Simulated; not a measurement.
## WO₃: a ladder of calculations

Cell of run 1: a structure deposited in the COD, atoms as given.

```cif
data_WO3
_symmetry_space_group_name_H-M 'P2_1/c'
_symmetry_Int_Tables_number 14
_cell_length_a 5.2610
_cell_length_b 5.1280
_cell_length_c 7.6500
_cell_angle_alpha 90.000
_cell_angle_beta 92.050
_cell_angle_gamma 90.000
loop_
_atom_site_label
_atom_site_type_symbol
_atom_site_symmetry_multiplicity
_atom_site_Wyckoff_symbol
_atom_site_fract_x
_atom_site_fract_y
_atom_site_fract_z
W W 4 e 0.2563 0.2681 0.2882
O5 O 4 e 0.9580 0.0390 0.2020
O9 O 4 e 0.4420 0.9540 0.1990
O13 O 4 e 0.2550 0.3270 0.0120
```

One atom of each set is listed.

Relaxed positions (PBE, cell held):

W (0.2550, 0.2630, 0.2863)
O5 (0.9584, 0.0443, 0.2083)
O9 (0.4494, 0.9542, 0.2084)
O13 (0.2519, 0.3343, 0.0077)

All runs are DFT with the program (plane waves and PAW, scalar-relativistic unless spin–orbit coupling is named, Γ-centred meshes, Fermi–Dirac smearing where given) in this cell.

Run 1: PBE, atoms as given; 420 eV, 4×4×3 k-points, smearing 0.02 eV.
Run 2: PBE, atoms relaxed; 420 eV, 4×4×3 k-points, smearing 0.02 eV.
Run 3: r2SCAN, at the relaxed atoms; 500 eV, 4×4×3 k-points, smearing 0.02 eV.
Run 4: PBE with spin–orbit coupling, at the relaxed atoms; 420 eV, 4×4×3 k-points, smearing 0.02 eV.
Run 5: PBE, gradients read without the response of the cores, at the relaxed atoms; 420 eV, 4×4×3 k-points, smearing 0.02 eV.

(1) What does each run give, and what moves the gradients most?

Results:

(1) 

```
run     W V_zz (η)  O5 V_zz (η)  O9 V_zz (η)  O13 V_zz (η)
  1  -13.94 (0.18)  3.22 (0.59)  4.52 (0.08)   3.00 (0.42)
  2   14.67 (0.37)  3.84 (0.42)  4.32 (0.12)   2.56 (0.18)
  3   15.22 (0.36)  4.09 (0.40)  4.55 (0.11)   2.64 (0.17)
  4   14.56 (0.37)  3.92 (0.41)  4.39 (0.12)   2.61 (0.18)
  5   14.25 (0.36)  4.01 (0.41)  4.48 (0.12)   2.67 (0.18)
```

V_zz in 10²¹ V/m². Against run 1, the gradient tensors on these sites move by at most 12.08 in run 2 (W), 12.35 in run 3 (W), 12.00 in run 4 (W), 11.95 in run 5 (W). Taken one at a time, the positions of the atoms (as given or relaxed) move the tensors on these sites by up to 12.08 (largest principal value of the change, on W), the functional (r2SCAN with its higher cutoff) by 0.76 (W), the response of the cores by 0.73 (W), spin–orbit coupling by 0.38 (W). On some sites the largest principal value moves to another axis from run to run, and the sign of V_zz can flip with it.

In runs 1, 3 the atoms aren't at the calculated equilibrium (largest force 1.1, 0.47 eV/Å).

Time and hardware: 5 timed runs behind this (inputs of 16 atoms) took 31 s to 4.1 min of wall time each (median 56 s), on one thread of Arm Neoverse V2. Launch command: `dft run input.yaml --threads 1 --pin off --max-ram 3072MiB --backend cpu --events-out ev --progress --plain --runs-dir out`. The hosts were shared, so the times are rough. The program was a development build.
